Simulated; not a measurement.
A run of the program:

Contents of input.yaml:

```yaml
crystal:
  lattice:
    - [4.69074, 0.0, 0.0]
    - [0.0, 4.69074, 0.0]
    - [0.0, 0.0, 4.69074]
  atoms:
    - { symbol: Ce, position: [0.0, 0.0, 0.0], spin: 1.0 }
    - { symbol: In, position: [0.5, 0.5, 0.0] }
    - { symbol: In, position: [0.5, 0.0, 0.5] }
    - { symbol: In, position: [0.0, 0.5, 0.5] }
hamiltonian:
  xc: pbe
  pseudopotentials: { kind: paw }
magnetization:
  spin_polarized: true
kpoints:
  mp_grid: { grid: [6, 6, 6] }
scf:
  occupations: { method: gaussian, width: 0.015 }
output:
  forces: true
  stress: true
  eigenvalues: true
  write_density: true
  write_potential: true
  elf: true
  volumetric_format: npy
```

Potentials or basis: built-in PAW.

Command:

```console
$ dft run input.yaml --threads 2 --pin off --max-ram 5632MiB --backend cpu --events-out ev --progress --plain --runs-dir out
```

Hardware: 2 threads of Intel(R) Xeon(R) Platinum 8375C CPU @ 2.90GHz (Ice Lake) (shared host).

Task: Estimate the wall time of this run.

Result: Run time: 34 s on 2 threads of Intel(R) Xeon(R) Platinum 8375C CPU @ 2.90GHz (Ice Lake), with other jobs on the host, peak memory 0.98 GiB. Counts: scf iterations 23, plane waves 2007, k points 40, bands 36.
